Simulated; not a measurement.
# SnS (Cmcm): convergence with scf exx energy threshold

Aim: find how far scf exx energy threshold must go before the results for SnS settle, at PBE0. This setting moves, with any that are tied to it; all else stays.

Everything below comes from runs of the program. Logs are shortened: lines on timing, memory, paths and dates and some standing lists are left out, and cuts for length are marked.

### 1 The structure

Symmetry: Cmcm, No. 63, orthorhombic system. Conventional cell: a = 4.148 Å, b = 11.480 Å, c = 4.177 Å, α = 90.00°, β = 90.00°, γ = 90.00°. Sn (site symmetry m2m) is surrounded by 5 S at 2.63 to 2.96 Å. Around S (site symmetry m2m) lie 5 Sn at 2.63 to 2.96 Å.

Measurements of this composition are mostly on another form, of space group No. 62.

### 2 With scf exx energy threshold 0.01

Input file input.yaml:

```yaml
crystal:
  lattice:
    - [2.074, -5.74, 0.0]
    - [2.074, 5.74, 0.0]
    - [0.0, 0.0, 4.177]
  atoms:
    - { symbol: Sn, position: [0.12, 0.88, 0.75] }
    - { symbol: Sn, position: [0.88, 0.12, 0.25] }
    - { symbol: S, position: [0.349, 0.651, 0.75] }
    - { symbol: S, position: [0.651, 0.349, 0.25] }
hamiltonian:
  xc: pbe0
  pseudopotentials: { kind: paw }
kpoints:
  mp_grid: { grid: [4, 4, 4] }
scf:
  occupations: { method: fermi_dirac, width: 0.1 }
  exx: { energy_threshold: 0.01 }
output:
  forces: true
  stress: true
  eigenvalues: true
```

Potentials or basis: built-in PAW.

On the command line:

```bash
$ dft run input.yaml --threads 2 --pin off --max-ram 5632MiB --backend cpu --events-out ev --progress --plain --runs-dir out
```

The log of the run:

```text
Warning: output.stress: scf.convergence.dr2_threshold = 1e-7 eV (the SCF's general default) is looser than the 4e-10 eV advised for a printed stress (1e-10 eV for each atom of the cell: 4). What an SCF threshold leaves in a stress goes as its square root, and in the free energy as the threshold itself, and one threshold admits the most on a small cell: of the crystals measured, under no hybrid functional and no lock of the moments, on runs that ended without the residual-converged pass, on stresses that held no estimate of that error, the worst erred by over 100 MPa in a component at 1e-7 eV an atom and by under 5 at 1e-10. Set scf.convergence.dr2_threshold to 4e-10 eV or tighter. The threshold is an SCF's pass mark: one that does not reach it within its budget of iterations ends unconverged, or closes short of it on a stop that the run arms, and scf.convergence.dr2_threshold's page says what that costs each kind of run
Warning: output.stress: scf.exx.energy_threshold = 1e-2 eV is looser than the 4e-8 eV advised for a stress under a hybrid functional (1e-8 eV for each atom of the cell: 4). Every SCF of the exchange loop can meet its threshold on dr2 while the loop round them stops early: no threshold on dr2 bounds what that leaves in the stress. Set scf.exx.energy_threshold to 4e-8 eV or tighter. The threshold is the loop's pass mark: a loop that does not reach it within its budget of cycles ends unconverged, and scf.exx.energy_threshold's page has the law
Warning: RAYON_NUM_THREADS=2 ignored (pool sized by the plan → 2); use --threads N
Engine: dft, x86_64-unknown-linux-gnu
Pseudopotentials: kind: paw
Pseudopotential: Sn, paw, valence charge 14, recommended cutoff 420 eV (normal), Sn.paw
Pseudopotential: S, paw, valence charge 6, recommended cutoff 420 eV (normal), S.paw
Functional definition: PBE0
  parameter a = 0.25
  parameter kappa = 0.804
  parameter beta = 0.06672455060314922
  exchange = (1 - a)*pbe_x(kappa = kappa, mu = beta*pi^2/3) + a*exact_x
  correlation = pbe_c(beta = beta)
Crystal: 4 atoms, lattice volume = 99.452 Å³
Basis set: ecut = 420 eV, 1941 PW (Γ), exchange–correlation on 90×90×60 points (8 copies of the dense FFT grid, shifted against one another)
Bands: 24, of which v1, the nominal top of the filled ones, is band 20 counted from 1 (19 counted from 0)
Symmetry: 8 space group operations
Space group: Cmcm (ITA 63), of the structure as read, at distance tolerance 4.6e-5 Å
k-points: 21 of 64
Non-local potential: Sn, projectors of the file, l = 0: 2, l = 1: 2, l = 2: 2, l = 3: 2
Non-local potential: S, projectors of the file, l = 0: 2, l = 1: 2, l = 2: 2
PAW form: soft (Blöchl's): semilocal exchange-correlation on the pseudo side does not see the compensation charge
PAW frozen core: Sn, regenerated for the run's functional, and the local potential with it (the file was generated under x = pbe(κ = 0.804, μ = 0.2195149727645171), c = pbe(β = 0.06672455060314922))
PAW frozen core: S, regenerated for the run's functional, and the local potential with it (the file was generated under x = pbe(κ = 0.804, μ = 0.2195149727645171), c = pbe(β = 0.06672455060314922))
PAW one-centre angular grid: Sn, 590 points (default); XC on 64 Gauss nodes
PAW one-centre angular grid: S, 110 points (default); XC on 64 Gauss nodes
Initial density: superposition of atomic densities (neutral atoms: chi_scale 0, normalization atom), corrected by the library's trained network
Initial wavefunctions: pseudopotential atomic-orbital guess
Functional: x = pbe(κ = 0.804, μ = 0.2195149727645171), c = pbe(β = 0.06672455060314922), warm-up for x = 0.75 pbe(κ = 0.804, μ = 0.2195149727645171) + 0.25 exact, c = pbe(β = 0.06672455060314922)
SCF iter   1: F=—  HF=-13854.274168 eV  |F-HF|=—  |Δ(HF+E_count)|=         —  Δρ=1.67e-3  dr2=3.45e-3  ethr=1.77e-3  ⟨swp⟩=8.1  Hψ=2202  notcnv=1
preconditioner: auto → none  [insulator: Δε(μ)=0.817 eV  Ē_g=16.060 eV  σ=0.100 eV  W_gap=0.96  n_scr=26 (ndim 8)  ℏωp=23.5 eV  f_vac=0.000  D(μ)=0.02/eV (n_scr^D=0)]
SCF iter   2: F=—  HF=-13854.275518 eV  |F-HF|=—  |Δ(HF+E_count)|=   1.35e-3  Δρ=7.90e-4  dr2=7.38e-4  ethr=8.63e-6  ⟨swp⟩=5.0  Hψ=1556  notcnv=0  defer=3
SCF iter   3: F=—  HF=-13854.275612 eV  |F-HF|=—  |Δ(HF+E_count)|=   9.44e-5  Δρ=3.58e-4  dr2=2.05e-4  ethr=1.85e-6  ⟨swp⟩=4.0  Hψ=1374  notcnv=0  defer=2
iter 4 solved again at ethr=2.19e-8 eV; its pass at ethr=5.12e-7 eV (dr2=8.74e-6 eV) is discarded
[... 33 lines left out ...]
SCF 4 converged in 2 iterations: F = -13862.207069 eV  dr2 = 8.31e-10
  Residual-converged pass: ⟨swp⟩=2.6  Hψ=954  notcnv=0  max |occ|·‖R‖ = 6.3e-7 eV (tolerance 6.7e-7 eV)  dr2=8.29e-10  dr2_onsite=1.59e-11  max |Δocc| = 1.4e-15
hybrid outer 3: dexx = +6.379e-9 eV, tail = 1.88e-9 eV, Δε = 3.34e-5 eV (about 4.98e-6 eV left of the loop's levels), ΔF = 5.59e-4 eV/Å (tail 2.59e-4)
hybrid SCF converged: 3 outer / 15 inner (+4 warm-up), last move |dexx| = 6.38e-9 eV, tail = 1.88e-9 eV
Stability not checked: this state was not tested for a lower state beside it, because the functional holds exact exchange (a hybrid, or Hartree-Fock), whose exchange loop this test does not read (fock_operator; see scf.lower_state_search)
Free energy (F): -13862.207069 eV
Frozen-core exchange: fock
Harris-Foulkes:  -13862.207069 eV  (|F-HF|=6.20e-10)
Internal energy: -13862.207056 eV  (E = F + TS)
E sigma→0 (E₀):  -13862.207063 eV
Entropy (-TS):   -0.000013 eV (-0.003 meV/atom)
Fermi energy:    8.101944 eV
--- Per-component energies (eV) ---
  E_band       = -299.828123
  E_kinetic    = 578.947322
  E_local      = -2165.107004  (includes V_loc(G=0)·N_el)
  E_nonlocal   = -10.971463
  E_hartree    = 1229.381922
  E_xc         = -734.951533
  E_vxc        = -283.069793  (∫ρ·V_xc dr)
  E_exx        = -110.953080  (= α·E_x^exact, valence–valence)
  E_paw        = -9589.361308  (= ΣΔE_a)
  E_vpaw       = -656.485202  (= ΣTr[D̂ρ^β])
  E_aug_tail   = 0.000002  (compensation charges beyond the density's cutoff)
  E_ewald      = -3059.561584
  E_core_change = 0.369669  (= ΣΔE_core)
  E_smearing   = -0.000013  (= −TS)
  E_closure    = -0.000000  (closes the sum)
  Σ components = -13862.207069   (vs F -13862.207069, Δ=0.00e0)
--- Forces (eV/Å), atoms counted from 1 ---
  atom   1  Sn     0.00000000    -0.73097778     0.00000000
  atom   2  Sn     0.00000000     0.73097778     0.00000000
  atom   3  S      0.00000000     0.26850159     0.00000000
  atom   4  S      0.00000000    -0.26850159     0.00000000
  max |Σ_I F_I| component: 0.00e0 eV/Å
--- Stress (GPa, compression-positive) ---
       -3.351811       0.000000       0.000000
        0.000000      -2.488660       0.000000
        0.000000       0.000000      -3.217959
  P = ⅓ Tr σ = -3.0195 GPa (-30.195 kbar)
--- Band table (eV; the first three rows and the last of 21) ---
  k-point 0: bands = ["-16.3754", "-16.3745", "-16.3622", "-16.3565", "-16.3385", "-16.3254", "-16.2979", "-16.2945", "-16.2863", "-16.2507", "-7.8540", "-6.0063", "0.7855", "0.9500", "2.2156", "3.2059", "3.6741", "4.6202", "5.1375", "6.5317", "12.3089", "12.5708", "12.6662", "13.0465"]
  k-point 1: bands = ["-16.3706", "-16.3677", "-16.3665", "-16.3636", "-16.3384", "-16.3098", "-16.3014", "-16.2914", "-16.2856", "-16.2616", "-7.5011", "-6.0956", "-0.2469", "0.5841", "2.0008", "3.9600", "4.1390", "4.9644", "5.9204", "6.2509", "10.9619", "11.1383", "11.4493", "12.4432"]
  k-point 2: bands = ["-16.3717", "-16.3717", "-16.3647", "-16.3647", "-16.3178", "-16.3178", "-16.2869", "-16.2869", "-16.2846", "-16.2846", "-6.6734", "-6.6734", "-0.5187", "-0.5187", "3.1451", "3.1451", "5.0443", "5.0443", "6.7698", "6.7698", "9.5780", "9.5780", "10.4450", "10.4450"]
  k-point 20: bands = ["-16.3691", "-16.3691", "-16.3641", "-16.3641", "-16.3282", "-16.3282", "-16.2894", "-16.2894", "-16.2736", "-16.2736", "-6.6068", "-6.6068", "-1.2430", "-1.2430", "4.9211", "4.9211", "5.1451", "5.1451", "6.1322", "6.1322", "10.2607", "10.2607", "11.0437", "11.0437"]
```

Wall time 98 s (2 threads of Intel Xeon at 2.50GHz (Skylake/Cascade Lake), shared host); peak memory 1.8 GiB.

What came out:

```
Free energy            : -13862.2071 eV
Pressure               : -3.0 GPa
Largest force          : 0.731 eV/Å
Band gap on the k mesh : 1.85 eV, indirect (least direct gap 2.38 eV)
```

### 3 With scf exx energy threshold 0.001

Changes to input.yaml since step 2:

```diff
@@ -17,3 +17,3 @@
   occupations: { method: fermi_dirac, width: 0.1 }
-  exx: { energy_threshold: 0.01 }
+  exx: { energy_threshold: 0.001 }
 output:
```

Potentials or basis: built-in PAW.

On the command line:

```bash
$ dft run input.yaml --threads 2 --pin off --max-ram 5632MiB --backend cpu --events-out ev --progress --plain --runs-dir out
```

It took 98 s on 2 threads of Intel Xeon at 2.50GHz (Skylake/Cascade Lake), shared host; peak memory 1.8 GiB.

What came out:

* Free energy: -13862.2071 eV
* Pressure: -3.0 GPa
* Largest force: 0.731 eV/Å
* Band gap on the k mesh: 1.85 eV, indirect (least direct gap 2.38 eV)

### 4 With scf exx energy threshold 0.0001

Changes to input.yaml since step 3:

```diff
@@ -17,3 +17,3 @@
   occupations: { method: fermi_dirac, width: 0.1 }
-  exx: { energy_threshold: 0.001 }
+  exx: { energy_threshold: 0.0001 }
 output:
```

On the command line:

```bash
$ dft run input.yaml --threads 2 --pin off --max-ram 5632MiB --backend cpu --events-out ev --progress --plain --runs-dir out
```

Wall time 98 s (2 threads of Intel Xeon at 2.50GHz (Skylake/Cascade Lake), shared host); peak memory 1.8 GiB.

Results:

| Quantity | Value |
| --- | --- |
| Free energy | -13862.2071 eV |
| Pressure | -3.0 GPa |
| Largest force | 0.731 eV/Å |
| Band gap on the k mesh | 1.85 eV, indirect (least direct gap 2.38 eV) |

### 5 With scf exx energy threshold 1e-05

Changes to input.yaml since step 4:

```diff
@@ -17,3 +17,3 @@
   occupations: { method: fermi_dirac, width: 0.1 }
-  exx: { energy_threshold: 0.0001 }
+  exx: { energy_threshold: 1.0e-05 }
 output:
```

On the command line:

```bash
$ dft run input.yaml --threads 2 --pin off --max-ram 5632MiB --backend cpu --events-out ev --progress --plain --runs-dir out
```

Wall time 91 s (2 threads of Intel Xeon at 2.50GHz (Skylake/Cascade Lake), shared host); peak memory 1.8 GiB.

It converged, with:

```yaml
Free_energy: -13862.2071 eV
Pressure: -3.0 GPa
Largest_force: 0.731 eV/Å
Band_gap_on_the_k_mesh: 1.85 eV, indirect (least direct gap 2.38 eV)
```

### 6 With scf exx energy threshold 1e-06

Changes to input.yaml since step 5:

```diff
@@ -17,3 +17,3 @@
   occupations: { method: fermi_dirac, width: 0.1 }
-  exx: { energy_threshold: 1.0e-05 }
+  exx: { energy_threshold: 1.0e-06 }
 output:
```

Potentials or basis: built-in PAW.

On the command line:

```bash
$ dft run input.yaml --threads 2 --pin off --max-ram 5632MiB --backend cpu --events-out ev --progress --plain --runs-dir out
```

Wall time 100 s (2 threads of Intel Xeon at 2.50GHz (Skylake/Cascade Lake), shared host); peak memory 1.8 GiB.

The run converged. Its results:

```
Free energy            : -13862.2071 eV
Pressure               : -3.0 GPa
Largest force          : 0.731 eV/Å
Band gap on the k mesh : 1.85 eV, indirect (least direct gap 2.38 eV)
```

### 7 With scf exx energy threshold 1e-07

Changes to input.yaml since step 6:

```diff
@@ -17,3 +17,3 @@
   occupations: { method: fermi_dirac, width: 0.1 }
-  exx: { energy_threshold: 1.0e-06 }
+  exx: { energy_threshold: 1.0e-07 }
 output:
```

On the command line:

```bash
$ dft run input.yaml --threads 2 --pin off --max-ram 5632MiB --backend cpu --events-out ev --progress --plain --runs-dir out
```

Wall time 2.4 min (2 threads of Intel Xeon at 2.50GHz (Skylake/Cascade Lake), shared host); peak memory 1.8 GiB.

Results (log left out):

| Property | Result |
| --- | --- |
| Free energy | -13862.2071 eV |
| Pressure | -3.0 GPa |
| Largest force | 0.731 eV/Å |
| Band gap on the k mesh | 1.85 eV, indirect (least direct gap 2.38 eV) |

### 8 Result

```csv
scf exx energy threshold,"energy less the tightest run, at zero smearing (meV/atom)",SCF cycles,CPU time (s),peak memory (GiB)
0.01,0.00,19,190,1.8
0.001,0.00,19,190,1.8
0.0001,0.00,19,190,1.8
1e-05,0.00,19,170,1.8
1e-06,0.00,19,190,1.8
1e-07,0.00,19,200,1.8
```

Against the tightest run, the energy stays within 1 meV/atom from 0.01 on. The tightest run that finished is the yardstick and may itself not be fully converged.

Caveats: spin-orbit coupling is left out, which moves the levels of the heavy elements; the cell was measured hot, at 905 K; the PAW data sets come from PBE, with cores solved anew for the run's functional, which leaves a small shift of forces and pressure; the thresholds are loose for stress.
